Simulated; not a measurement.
**BaAlSi: how the energy converges with the cutoff**

BaAlSi, P-6m2, a = 4.308 Å, c = 5.226 Å. The structure is a Materials Project entry; whether it is the stable form wasn't checked. The program: PBE, PAW, cutoff varied, Γ-centred 12×12×8 mesh on 3 atoms, Gaussian smearing 0.10 eV; no spin polarisation. Single points at one geometry, the cutoff alone changed; ΔE is the energy at zero smearing over the run at 600 eV (runs within 0.3 meV/atom of it are left out). The runs up to 350 eV lie under the cutoff recommended for these PAW datasets.

| cutoff (eV) | ΔE (meV/atom) |
| --- | --- |
| 200 | 301.09 |
| 250 | 84.72 |
| 300 | ? |
| 350 | 4.25 |

Q: Assume ΔE falls exponentially with the cutoff, fit y = ln ΔE against x, the cutoff in eV, to the other rows, and predict the missing value.

A: y = 5.707, 4.439, 1.447. Means x = 266.7, y = 3.8643; Σ(Δx)² = 11667, ΣΔxΔy = -333.9; the slope is their ratio. y = 11.50 − 0.02862 x, a factor of ten per 80 eV. At 300 eV this gives ΔE = 18.43 meV/atom. The run gave 21.89, a ratio of 0.84. Between neighbouring rows the decay runs from a factor of ten per 70 eV to one per 91 eV, so one exponential is only a rough guide.

Timing: 7 of the runs behind this (PBE single point; inputs of 3 atoms) took 1.9 to 8.4 s of wall time each (median 4 s), on 2 threads (processor not recorded). The program was a development build.
